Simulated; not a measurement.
# Relaxing CsGdS₂ (NaFeO2-type structure)

**The experiment.** The Crystallography Open Database holds a measured cell of trigonal CsGdS2 (space group R-3m) at 293 K (2022, doi:10.1021/acs.chemmater.1c04105): a, c = 4.117, 24.041 Å, 29.41 Å³/atom.

Method: PBEsol, scalar-relativistic; collinear spin; PAW, 420 eV, Γ-centred 8×8×8 mesh, 0.05 eV Gaussian smearing; PAW files: the program's generated set soft_2.

The start was a prototype's sites filled with these elements; the Crystallography Open Database holds the compound in this structure.

The start, 1 % over the database's volume:

```yaml
crystal:
  lattice:
    - [2.11405, 1.22055, 7.67482]
    - [-2.11405, 1.22055, 7.67482]
    - [0.00000, -2.44110, 7.67482]
  atoms:
    - { symbol: Cs, position: [0.50000, 0.50000, 0.50000] }
    - { symbol: Gd, position: [0.00000, 0.00000, 0.00000] }
    - { symbol: S, position: [0.26670, 0.26670, 0.26670] }
    - { symbol: S, position: [0.73330, 0.73330, 0.73330] }
```

Starting moments (μB, in the order of the atoms): 0.0, 7.0, 0.0, 0.0.

The steps in volume:

```tsv
run	level	k-mesh	kind	V (Å³/atom)	P (GPa)	E − E(final) (meV/atom)	gap on the mesh (eV)	largest moment (μB)
1	PBEsol	8×8×8	cell and atoms relaxed	28.57	0.0	0.0	1.73	6.89
```

Cell and atoms are those of this level's equilibrium.

The final structure (symmetry read at 0.01 Å). Symmetry: R-3m, No. 166, trigonal system. Conventional cell: a = 4.080 Å, b = 4.080 Å, c = 23.784 Å, α = 90.00°, β = 90.00°, γ = 120.00°. Cs (site symmetry -3m) has 6 S at 3.44 Å as nearest neighbours. Gd (site symmetry -3m) has 6 S at 2.77 Å as nearest neighbours. Around S (site symmetry 3m) lie 3 Gd at 2.77 Å. (Neighbours are counted to 15 % beyond the shortest distance.)

- At the final geometry the gap, band path included, is 1.73 eV and the site spin moments are Gd 6.89 μB.
- The equation of state gives B0 = 44 GPa and B0′ = 4.5.
- Against the elements' standard states, run alike and uncorrected, the formation energy is -1.89 eV/atom.
- The runs in the table took roughly 3 core-minutes.

**What lies behind the numbers.**

Formal charges Cs⁺, Gd³⁺, S²⁻ leave Gd³⁺ with an open 4f⁷ shell. A part-filled shell gives a gap only if something splits it: here on each such atom exchange fills one spin channel and leaves the other empty, so the half-filled shell acts almost as a closed one, and the gap is 1.73 eV.

Shannon's ionic radii give a check on the bond lengths: Cs⁺ with 6 neighbours 1.67 Å + S²⁻ 1.84 Å = 3.51 Å against a computed mean of 3.44 Å; Gd³⁺ with 6 neighbours 0.94 Å + S²⁻ 1.84 Å = 2.78 Å against a computed mean of 2.77 Å. Sums and bonds agree within 3 %, so ion sizes set the bond lengths.

**Against experiment.** PBEsol gives 4.080, 23.784 Å and 28.57 Å³/atom, −2.9 % in volume (−1.0 % in length) from the database's cell. PBEsol was built to cure PBE's overestimate of volumes, and the static lattice lacks thermal expansion.

Semilocal functionals without a U place occupied f levels too high and empty ones too low, so gaps that touch them come out too small. Spin–orbit coupling, which matters for such heavy elements, is left out. The run wasn't fully tested for a lower electronic state. Site moments are of spin, integrated over atomic spheres. Only parallel moments were tried, so the real magnetic order may be another.
